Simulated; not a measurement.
Trial inputs on C

All trials start from this input:

```yaml
crystal:
  lattice:
    - [2.4561701622, 0.0, 0.0]
    - [-1.2280850811, 2.1271057565, 0.0]
    - [0.0, 0.0, 8.52380336]
  atoms:
    - { symbol: C, position: [0.33333333, 0.66666667, 0.0] }
    - { symbol: C, position: [0.66666667, 0.33333333, 0.0] }
basis:
  ecutwfc: 420
kpoints:
  mp_grid: { grid: [6, 6, 2] }
hamiltonian:
  xc: pbe
scf:
  occupations: { method: gaussian, width: 0.1 }
output:
  forces: true
  stress: true
  eigenvalues: true
```

Command:

```bash
dft run input.yaml --threads 1 --pin off --max-ram 1331MiB --backend cpu --events-out ev --progress --plain --runs-dir out
```

The run converges in 6 SCF iterations on 14 irreducible k-points: pressure 1.54 GPa, no gap.

Settings here are deliberately varied, not converged. Each trial's input is given as a difference from the reference's; energies are extrapolated to zero smearing where there is one, and pressure is positive in compression. Charged cells sit in a uniform background, and their pressures hang on that convention.

Trial 1:

```diff
+total_charge: 11
 kpoints:
-  mp_grid: { grid: [6, 6, 2] }
+  mp_grid: { kspacing: 0.71 }
 hamiltonian:
-  xc: pbe
+  xc: revpbe
 scf:
+  mixing: { preconditioner: resta }
+  max_iter: 58
```

The program refuses the input:

```text
Error: inconsistent input (total_charge): 11 leaves -3.000 electrons of the 8 valence electrons — a charged cell must keep at least one electron
```

Next try, with these keys changed back:

```diff
-total_charge: 11
```

The run converges in 6 SCF iterations on 10 irreducible k-points: pressure 2.56 GPa, gap on the sampled k-points 2.84 eV (the reference is a metal, so it comes from the sampling or the changed settings).

Trial 2:

```diff
 hamiltonian:
-  xc: pbe
+  xc: pbesol
+  dispersion: d3bjatm
 scf:
-  occupations: { method: gaussian, width: 0.1 }
+  occupations: { method: fixed }
+  max_iter: 90
```

The run converges in 6 SCF iterations on 14 irreducible k-points: pressure 0.47 GPa, no gap. It warns that bands overlap at the filling; that the bands looked metallic on the way.

Trial 3:

```diff
-basis:
-  ecutwfc: 420
+basis: {}
 hamiltonian:
+  pseudopotentials: { kind: nc }
```

The run converges in 7 SCF iterations on 14 irreducible k-points: at 1116 eV, the cutoff that these potentials take when none is typed, pressure 1.51 GPa, no gap.

Trial 4:

```diff
 crystal:
+  symmetry: { detect: false }
-basis:
-  ecutwfc: 420
+basis: {}
 kpoints:
-  mp_grid: { grid: [6, 6, 2] }
+  mp_grid: { grid: [2, 6, 2] }
 hamiltonian:
+  dispersion: none
 scf:
-  occupations: { method: gaussian, width: 0.1 }
+  occupations: { method: fermi_dirac, width: "300 K" }
+  n_extra_bands: 2
```

The run converges in 6 SCF iterations on 16 irreducible k-points: pressure 2.74 GPa, largest force 0.677 eV/Å, gap on the sampled k-points 4.05 eV (the reference is a metal, so it comes from the sampling or the changed settings).

Trial 5:

```diff
 hamiltonian:
-  xc: pbe
+  xc: rpbe
 scf:
+  n_extra_bands: 12
```

The run converges in 6 SCF iterations on 14 irreducible k-points: pressure 2.94 GPa, no gap.

Trial 6:

```diff
 hamiltonian:
-  xc: pbe
+  xc: lda
```

The run converges in 6 SCF iterations on 14 irreducible k-points: pressure -1.41 GPa, no gap.

Trial 7 (strained):

```diff
 crystal:
   lattice:
-    - [2.4561701622, 0.0, 0.0]
-    - [-1.2280850811, 2.1271057565, 0.0]
-    - [0.0, 0.0, 8.52380336]
+    - [2.4731824911, 0.1541604656, -0.0983017514]
+    - [-1.1030843661, 1.7234046883, 0.1618699738]
+    - [-0.3411428133, 0.4516914236, 8.6427764287]
```

The run converges in 6 SCF iterations on 40 irreducible k-points: energy 1.28 eV per atom above the reference, pressure 45.21 GPa, largest force 7.858 eV/Å, gap on the sampled k-points 2.29 eV (the reference is a metal, so it comes from the sampling or the changed settings).

Trial 8:

```diff
+total_charge: -1
 basis:
-  ecutwfc: 420
+  ecutwfc: 320
+  ecutrho_ratio: 10
 kpoints:
-  mp_grid: { grid: [6, 6, 2] }
+  mp_grid: { kspacing: 0.39 }
 scf:
+  max_iter: 40
```

The run converges in 17 SCF iterations on 20 irreducible k-points: pressure -1.19 GPa (with the neutralising background of the charged cell), no gap. It warns that the cutoff lies under the recommended one, 420 eV for these potentials.

Wall times with 2 atoms in the input, where recorded: LDA single point, 1.2 s; revPBE single point, 1.4 s; PBEsol+D3(BJ)+ATM single point, 1.9 s; RPBE single point, 2.4 s; PBE single point (5 runs), 2.1 to 10 s each. They ran on one thread (processor not recorded). This isn't a like-for-like benchmark. The program was a development build.
